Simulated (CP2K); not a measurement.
# TiRu (Pm-3m) in CP2K: equation of state

Aim: energy against volume of TiRu in PBE, for its equilibrium volume and stiffness.

All numbers are computed with CP2K 2026.2; they aren't measurements. Logs are shortened: lines on timing, memory, paths and dates and some standing lists are left out, and cuts for length are marked.

**1. The structure**

The structure is cubic, space group Pm-3m (No. 221). The conventional cell has a = 3.067 Å, b = 3.067 Å, c = 3.067 Å, α = 90.00°, β = 90.00°, γ = 90.00°. Ru (site symmetry m-3m) is surrounded by 8 Ti at 2.66 Å. Around Ti (site symmetry m-3m) lie 8 Ru at 2.66 Å.

**2. Single point, PBE, 14.42 Å³/atom**

tiru_eos.inp

```
&GLOBAL
  PROJECT tiru_eos
  RUN_TYPE ENERGY_FORCE
  PRINT_LEVEL LOW
&END GLOBAL
&FORCE_EVAL
  METHOD QS
  STRESS_TENSOR ANALYTICAL
  &DFT
    BASIS_SET_FILE_NAME BASIS_MOLOPT_UZH
    POTENTIAL_FILE_NAME POTENTIAL_UZH
    &MGRID
      CUTOFF 450
      REL_CUTOFF 60
      NGRIDS 4
    &END MGRID
    &QS
      METHOD GPW
      EPS_DEFAULT 1.0E-10
    &END QS
    &KPOINTS
      SCHEME MONKHORST-PACK 9 9 9
      GAMMA_CENTERED T
      SYMMETRY T
      SYMMETRY_BACKEND SPGLIB
    &END KPOINTS
    &SCF
      SCF_GUESS ATOMIC
      EPS_SCF 1.0E-6
      MAX_SCF 100
      ADDED_MOS 16
      CHOLESKY OFF
      EPS_EIGVAL 1.0E-7
      &DIAGONALIZATION ON
        ALGORITHM STANDARD
      &END DIAGONALIZATION
      &MIXING ON
        METHOD BROYDEN_MIXING
        ALPHA 0.4
        BETA 1.5
        NBUFFER 8
      &END MIXING
      &SMEAR ON
        METHOD FERMI_DIRAC
        ELECTRONIC_TEMPERATURE [K] 580.226
      &END SMEAR
    &END SCF
    &XC
      &XC_FUNCTIONAL
        &GGA_X_PBE
        &END GGA_X_PBE
        &GGA_C_PBE
        &END GGA_C_PBE
      &END XC_FUNCTIONAL
    &END XC
    &PRINT
      &KPOINTS ON
      &END KPOINTS
      &MULLIKEN ON
      &END MULLIKEN
      &MO ON
        ENERGIES T
        OCCUPATION_NUMBERS T
        &EACH
          QS_SCF 0
        &END EACH
        ADD_LAST NUMERIC
      &END MO
    &END PRINT
  &END DFT
  &SUBSYS
    &CELL
      A 3.0670000000 0.0000000000 0.0000000000
      B 0.0000000000 3.0670000000 0.0000000000
      C 0.0000000000 0.0000000000 3.0670000000
      PERIODIC XYZ
    &END CELL
    &COORD
      SCALED
      Ru  0.0000000000 0.0000000000 0.0000000000
      Ti  0.5000000000 0.5000000000 0.5000000000
    &END COORD
    &KIND Ru
      BASIS_SET TZVP-MOLOPT-PBE-GTH-q16
      POTENTIAL GTH-PBE-q16
    &END KIND
    &KIND Ti
      BASIS_SET TZVP-MOLOPT-PBE-GTH-q12
      POTENTIAL GTH-PBE-q12
    &END KIND
    &PRINT
      &ATOMIC_COORDINATES ON
      &END ATOMIC_COORDINATES
      &CELL ON
      &END CELL
    &END PRINT
  &END SUBSYS
  &PRINT
    &FORCES ON
    &END FORCES
    &STRESS_TENSOR ON
    &END STRESS_TENSOR
  &END PRINT
&END FORCE_EVAL
```

Potentials or basis: POTENTIAL_UZH Ru GTH-PBE-q16, Ti GTH-PBE-q12; TZVP-MOLOPT-PBE-GTH basis.

Started as:

```bash
$ OMP_NUM_THREADS=1 cp2k.psmp -i tiru_eos.inp -o tiru_eos.out
```

tiru_eos.out:

```text

 CP2K| version string:                                       CP2K version 2026.2
 CP2K| Input file name                                              tiru_eos.inp

 GLOBAL| Force Environment number                                              1
 GLOBAL| Basis set file name                                    BASIS_MOLOPT_UZH
 GLOBAL| Potential file name                                       POTENTIAL_UZH
 GLOBAL| MM Potential file name                                     MM_POTENTIAL
 GLOBAL| Coordinate file name                                      __STD_INPUT__
 GLOBAL| Method name                                                        CP2K
 GLOBAL| Project name                                                   tiru_eos
 GLOBAL| Run type                                                   ENERGY_FORCE
 GLOBAL| FFT library                                                       FFTW3
[... 6 lines left out ...]
 GLOBAL| Total number of message passing processes                             1
 GLOBAL| Number of threads for this process                                    1
 GLOBAL| CPU model name                                                  UNKNOWN

 CELL| Volume [angstrom^3]:                                            28.849702
 CELL| Vector a [angstrom]:       3.067     0.000     0.000   |a| =     3.067000
 CELL| Vector b [angstrom]:       0.000     3.067     0.000   |b| =     3.067000
 CELL| Vector c [angstrom]:       0.000     0.000     3.067   |c| =     3.067000
 CELL| Angle (b,c), alpha [degree]:                                    90.000000
 CELL| Angle (a,c), beta  [degree]:                                    90.000000
 CELL| Angle (a,b), gamma [degree]:                                    90.000000
 CELL| Numerically orthorhombic:                                             YES
 CELL| Periodicity                                                           XYZ

 CELL_REF| Volume [angstrom^3]:                                        28.849702
 CELL_REF| Vector a [angstrom     3.067     0.000     0.000   |a| =     3.067000
 CELL_REF| Vector b [angstrom     0.000     3.067     0.000   |b| =     3.067000
 CELL_REF| Vector c [angstrom     0.000     0.000     3.067   |c| =     3.067000
 CELL_REF| Angle (b,c), alpha [degree]:                                90.000000
 CELL_REF| Angle (a,c), beta  [degree]:                                90.000000
 CELL_REF| Angle (a,b), gamma [degree]:                                90.000000
 CELL_REF| Numerically orthorhombic:                                         YES
 CELL_REF| Periodicity                                                       XYZ

[... 11 lines left out ...]
                             - Atoms:                                          2
                             - Shell sets:                                     2
                             - Shells:                                        22
                             - Primitive Cartesian functions:                 13
                             - Cartesian basis functions:                     82
                             - Spherical basis functions:                     70

  Maximum angular momentum of- Orbital basis functions:                        3
                             - Local part of the GTH pseudopotential:          2
                             - Non-local part of the GTH pseudopotential:      4

 MODULE QUICKSTEP: ATOMIC COORDINATES IN ANGSTROM

   Atom Kind Element         X             Y             Z       Z(eff)     Mass
      1    1 Ru   44      0.000000      0.000000      0.000000  16.0000 101.0700
      2    2 Ti   22      1.533500      1.533500      1.533500  12.0000  47.8670

 SCF PARAMETERS         Density guess:                                    ATOMIC
                        --------------------------------------------------------
                        max_scf:                                             100
[... 7 lines left out ...]
                        --------------------------------------------------------
                        level_shift [a.u.]:                             0.000000
                        added MOs                                        16    0
                        --------------------------------------------------------
                        Mixing method:                            BROYDEN_MIXING
[... 11 lines left out ...]
 *******************************************************************************
 BRILLOUIN| K-point scheme                                        Monkhorst-Pack
 BRILLOUIN| K-Point grid                                             9    9    9
 BRILLOUIN| Gamma-centered k-point mesh                                     ON
 BRILLOUIN| K-point symmetry accuracy                               0.100000E-05
 BRILLOUIN| K-Point point group symmetrization                                ON
 BRILLOUIN| Symmetry backend                                             SPGLIB
 BRILLOUIN| Symmetry reduction method                                    SPGLIB
 BRILLOUIN| Wavefunction type                                            COMPLEX
 BRILLOUIN| List of Kpoints [2 Pi/Bohr]                                       35
 BRILLOUIN| Number           Weight            X              Y              Z
 BRILLOUIN|     1           0.01097       -0.44444       -0.44444       -0.44444
 BRILLOUIN|     2           0.03292       -0.44444       -0.44444       -0.33333
 BRILLOUIN|     3           0.03292       -0.44444       -0.44444       -0.22222
 BRILLOUIN|     4           0.03292       -0.44444       -0.44444       -0.11111
 BRILLOUIN|     5           0.01646       -0.44444       -0.44444        0.00000
 BRILLOUIN|     6           0.03292       -0.44444       -0.33333       -0.33333
[... 27 lines left out ...]
 BRILLOUIN|    34           0.00823       -0.11111        0.00000        0.00000
 BRILLOUIN|    35           0.00137        0.00000        0.00000        0.00000
 *******************************************************************************

 Extrapolation method: initial_guess

 Number of electrons:                                                         28
 Number of occupied orbitals:                                                 14
 Number of molecular orbitals:                                                30

 Number of orbital functions:                                                 70
 Number of independent orbital functions:                                     70

 SCF WAVEFUNCTION OPTIMIZATION

  Step     Update method      Time    Convergence         Total energy    Change
  ------------------------------------------------------------------------------
     1 NoMix/Diag. 0.40E+00    8.4     1.16128338      -153.2165183332 -1.53E+02
     2 Broy./Diag. 0.40E+00    5.9     0.19618295      -154.8255197389 -1.61E+00
     3 Broy./Diag. 0.40E+00    5.9     0.10913844      -153.4464307436  1.38E+00
     4 Broy./Diag. 0.40E+00    5.9     0.09253253      -152.8209705927  6.25E-01
     5 Broy./Diag. 0.40E+00    5.9     0.05870941      -152.2925729879  5.28E-01
     6 Broy./Diag. 0.40E+00    5.9     0.00585014      -152.3467408229 -5.42E-02
     7 Broy./Diag. 0.40E+00    5.8     0.00483539      -152.3253388120  2.14E-02
     8 Broy./Diag. 0.40E+00    5.9     0.00108921      -152.3247321246  6.07E-04
     9 Broy./Diag. 0.40E+00    5.9     0.00017265      -152.3238582737  8.74E-04
    10 Broy./Diag. 0.40E+00    5.9     0.00003009      -152.3237518335  1.06E-04
    11 Broy./Diag. 0.40E+00    5.9     0.00000756      -152.3238088319 -5.70E-05
    12 Broy./Diag. 0.40E+00    5.9     0.00000355      -152.3238020983  6.73E-06
    13 Broy./Diag. 0.40E+00    5.9     0.00000014      -152.3237994594  2.64E-06

  *** SCF run converged in    13 steps ***

  Electronic density on regular grids:        -27.9999999998        0.0000000002
  Core density on regular grids:               27.9999999989       -0.0000000011
  Total charge density on r-space grids:       -0.0000000008
  Total charge density g-space grids:          -0.0000000008

  Overlap energy of the core charge distribution:               0.00000000000000
  Self energy of the core charge distribution:               -278.14759312299191
  Core Hamiltonian energy:                                     67.30252017078257
  Hartree energy:                                              75.96311486783368
  Exchange-correlation energy:                                -17.44173255064920
  Electronic entropic energy:                                  -0.00010882441009
  Fermi energy:                                                 0.57054282618827

  Total energy:                                              -152.32379945937848
  Total energy (extrapolated to T->0):                       -152.32374504717342

 MO| EIGENVALUES AND OCCUPATION NUMBERS FOR K POINT 1
 MO|
 MO|  Index      Eigenvalue [a.u.]        Eigenvalue [eV]             Occupation
 MO|      1              -2.095037             -57.008845               2.000000
 MO|      2              -1.525322             -41.506127               2.000000
 MO|      3              -0.998740             -27.177107               2.000000
 MO|      4              -0.998685             -27.175604               2.000000
 MO|      5              -0.998685             -27.175604               2.000000
 MO|      6              -0.658078             -17.907214               2.000000
[... 22 lines left out ...]
 MO|     29               1.731409              47.114026               0.000000
 MO|     30               1.790737              48.728422               0.000000
 MO| Sum:                                                              28.000002
 MO| E(Fermi):            0.570543 a.u.         15.525260 eV

 MO| EIGENVALUES AND OCCUPATION NUMBERS FOR K POINT 2
 MO|
 MO|  Index      Eigenvalue [a.u.]        Eigenvalue [eV]             Occupation
 MO|      1              -2.095129             -57.011354               2.000000
 MO|      2              -1.525505             -41.511095               2.000000
 MO|      3              -0.998962             -27.183130               2.000000
 MO|      4              -0.998946             -27.182703               2.000000
 MO|      5              -0.997438             -27.141677               2.000000
 MO|      6              -0.657874             -17.901674               2.000000
[... 22 lines left out ...]
 MO|     29               1.664789              45.301200               0.000000
 MO|     30               1.701759              46.307231               0.000000
 MO| Sum:                                                              28.000000
 MO| E(Fermi):            0.570543 a.u.         15.525260 eV
[... 392 lines left out ...]
 MO|     29               1.524226              41.476302               0.000000
 MO|     30               1.563332              42.540428               0.000000
 MO| Sum:                                                              28.226654
 MO| E(Fermi):            0.570543 a.u.         15.525260 eV

 MO| EIGENVALUES AND OCCUPATION NUMBERS FOR K POINT 14
 MO|
 MO|  Index      Eigenvalue [a.u.]        Eigenvalue [eV]             Occupation
 MO|      1              -2.095808             -57.029849               2.000000
 MO|      2              -1.526926             -41.549763               2.000000
 MO|      3              -0.999462             -27.196754               2.000000
 MO|      4              -0.994374             -27.058299               2.000000
 MO|      5              -0.993557             -27.036068               2.000000
 MO|      6              -0.659403             -17.943269               2.000000
[... 22 lines left out ...]
 MO|     29               1.559829              42.445116               0.000000
 MO|     30               1.619630              44.072375               0.000000
 MO| Sum:                                                              29.978165
 MO| E(Fermi):            0.570543 a.u.         15.525260 eV

 [... the levels of further k-points ...]

 !-----------------------------------------------------------------------------!
                     Mulliken Population Analysis

 #  Atom  Element  Kind  Atomic population                           Net charge
       1     Ru       1         16.540776                             -0.540776
       2     Ti       2         11.459224                              0.540776
 # Total charge                             28.000000                 -0.000000

 !-----------------------------------------------------------------------------!

 ENERGY| Total FORCE_EVAL ( QS ) energy [hartree]           -152.323800197731742

 FORCES| Atomic forces [hartree/bohr]
 FORCES|   Atom     x               y               z               |f|
 FORCES|      1  1.26788102E-09  1.26795007E-09  1.26762303E-09   2.19592527E-09
 FORCES|      2  4.80035089E-10  4.79952551E-10  4.80316091E-10   8.31559790E-10
 FORCES| Sum     1.74791611E-09  1.74790262E-09  1.74793912E-09
 FORCES| Total atomic force                                       3.02748501E-09

 STRESS| Analytical stress tensor [bar]
 STRESS|                        x                   y                   z
 STRESS|      x        4.34637374730E+04   1.07714449373E-03   1.07663811489E-03
 STRESS|      y        1.07714449373E-03   4.34637377377E+04   1.07691320488E-03
 STRESS|      z        1.07663811489E-03   1.07691320488E-03   4.34637372706E+04
 STRESS| 1/3 Trace                                             4.34637374938E+04
 STRESS| Determinant                                           8.21071933736E+13

 STRESS| Eigenvectors and eigenvalues of the analytical stress tensor [bar]
 STRESS|                        1                   2                   3
 STRESS| Eigenvalues   4.34637362776E+04   4.34637365447E+04   4.34637396590E+04
 STRESS|      x          -0.566839259842      0.593842395185      0.571003032552
 STRESS|      y          -0.175502607444     -0.764243329446      0.620589210491
 STRESS|      z           0.804917441905      0.251561807669      0.537424011968
```

It took 96 s on 1 thread of Arm Neoverse V1, shared host; peak memory 0.35 GiB.

What came out:

- Free energy: -4144.9414 eV
- Pressure: 4.3 GPa
- Band gap on the k mesh: none (metal or under the smearing width)
- Mulliken charges: Ru -0.54; Ti +0.54 e

Caveat: Mulliken charges move with the basis; the basis of atomic orbitals isn't converged, which shifts pressures, moduli and gaps.

**3. Single point, PBE, 14.14 Å³/atom (volume scaled by 0.98)**

Changes to tiru_eos.inp since step 2:

```diff
@@ -11,2 +11,3 @@
     POTENTIAL_FILE_NAME POTENTIAL_UZH
+    WFN_RESTART_FILE_NAME previous-RESTART.kp
     &MGRID
@@ -27,3 +28,3 @@
     &SCF
-      SCF_GUESS ATOMIC
+      SCF_GUESS RESTART
       EPS_SCF 1.0E-6
@@ -72,5 +73,5 @@
     &CELL
-      A 3.0670000000 0.0000000000 0.0000000000
-      B 0.0000000000 3.0670000000 0.0000000000
-      C 0.0000000000 0.0000000000 3.0670000000
+      A 3.0464154872 0.0000000000 0.0000000000
+      B 0.0000000000 3.0464154872 0.0000000000
+      C 0.0000000000 0.0000000000 3.0464154872
       PERIODIC XYZ
```

Potentials or basis: POTENTIAL_UZH Ru GTH-PBE-q16, Ti GTH-PBE-q12; TZVP-MOLOPT-PBE-GTH basis.

Started as:

```bash
$ OMP_NUM_THREADS=1 cp2k.psmp -i tiru_eos.inp -o tiru_eos.out
```

Run time: 2.3 min. Hardware: 1 thread of Arm Neoverse V1, shared host; peak memory 0.37 GiB.

It converged, with:

```yaml
Free_energy: -4144.9170 eV
Pressure: 9.3 GPa
Band_gap_on_the_k_mesh: none (metal or under the smearing width)
Mulliken_charges: Ru -0.55; Ti +0.55 e
```

Caveat: Mulliken charges move with the basis; the basis of atomic orbitals isn't converged, which shifts pressures, moduli and gaps.

**4. Single point, PBE, 14.71 Å³/atom (volume scaled by 1.02)**

Changes to tiru_eos.inp since step 3:

```diff
@@ -73,5 +73,5 @@
     &CELL
-      A 3.0464154872 0.0000000000 0.0000000000
-      B 0.0000000000 3.0464154872 0.0000000000
-      C 0.0000000000 0.0000000000 3.0464154872
+      A 3.0873118502 0.0000000000 0.0000000000
+      B 0.0000000000 3.0873118502 0.0000000000
+      C 0.0000000000 0.0000000000 3.0873118502
       PERIODIC XYZ
```

Started as:

```bash
$ OMP_NUM_THREADS=1 cp2k.psmp -i tiru_eos.inp -o tiru_eos.out
```

Wall time 2.1 min (1 thread of Arm Neoverse V1, shared host); peak memory 0.35 GiB.

It converged, with:

* Free energy: -4144.9489 eV
* Pressure: -0.1 GPa
* Band gap on the k mesh: none (metal or under the smearing width)
* Mulliken charges: Ru -0.53; Ti +0.53 e

Caveat: Mulliken charges move with the basis; the basis of atomic orbitals isn't converged, which shifts pressures, moduli and gaps.

**5. Single point, PBE, 13.85 Å³/atom (volume scaled by 0.96)**

Changes to tiru_eos.inp since step 4:

```diff
@@ -73,5 +73,5 @@
     &CELL
-      A 3.0873118502 0.0000000000 0.0000000000
-      B 0.0000000000 3.0873118502 0.0000000000
-      C 0.0000000000 0.0000000000 3.0873118502
+      A 3.0255489728 0.0000000000 0.0000000000
+      B 0.0000000000 3.0255489728 0.0000000000
+      C 0.0000000000 0.0000000000 3.0255489728
       PERIODIC XYZ
```

Started as:

```bash
$ OMP_NUM_THREADS=1 cp2k.psmp -i tiru_eos.inp -o tiru_eos.out
```

Run time: 86 s. Hardware: 1 thread of Arm Neoverse V1, shared host; peak memory 0.37 GiB.

It converged, with:

```
Free energy            : -4144.8739 eV
Pressure               : 14.8 GPa
Band gap on the k mesh : none (metal or under the smearing width)
Mulliken charges       : Ru -0.56; Ti +0.56 e
```

Caveat: Mulliken charges move with the basis; the basis of atomic orbitals isn't converged, which shifts pressures, moduli and gaps.

**6. Single point, PBE, 15.00 Å³/atom (volume scaled by 1.04)**

Changes to tiru_eos.inp since step 5:

```diff
@@ -73,5 +73,5 @@
     &CELL
-      A 3.0255489728 0.0000000000 0.0000000000
-      B 0.0000000000 3.0255489728 0.0000000000
-      C 0.0000000000 0.0000000000 3.0255489728
+      A 3.1073598915 0.0000000000 0.0000000000
+      B 0.0000000000 3.1073598915 0.0000000000
+      C 0.0000000000 0.0000000000 3.1073598915
       PERIODIC XYZ
```

Potentials or basis: POTENTIAL_UZH Ru GTH-PBE-q16, Ti GTH-PBE-q12; TZVP-MOLOPT-PBE-GTH basis.

Started as:

```bash
$ OMP_NUM_THREADS=1 cp2k.psmp -i tiru_eos.inp -o tiru_eos.out
```

Wall time 78 s (1 thread of Arm Neoverse V1, shared host); peak memory 0.35 GiB.

It converged, with:

```yaml
Free_energy: -4144.9412 eV
Pressure: -4.1 GPa
Band_gap_on_the_k_mesh: none (metal or under the smearing width)
Mulliken_charges: Ru -0.53; Ti +0.53 e
```

Caveat: Mulliken charges move with the basis; the basis of atomic orbitals isn't converged, which shifts pressures, moduli and gaps.

(Continued in part 2 of 2.)
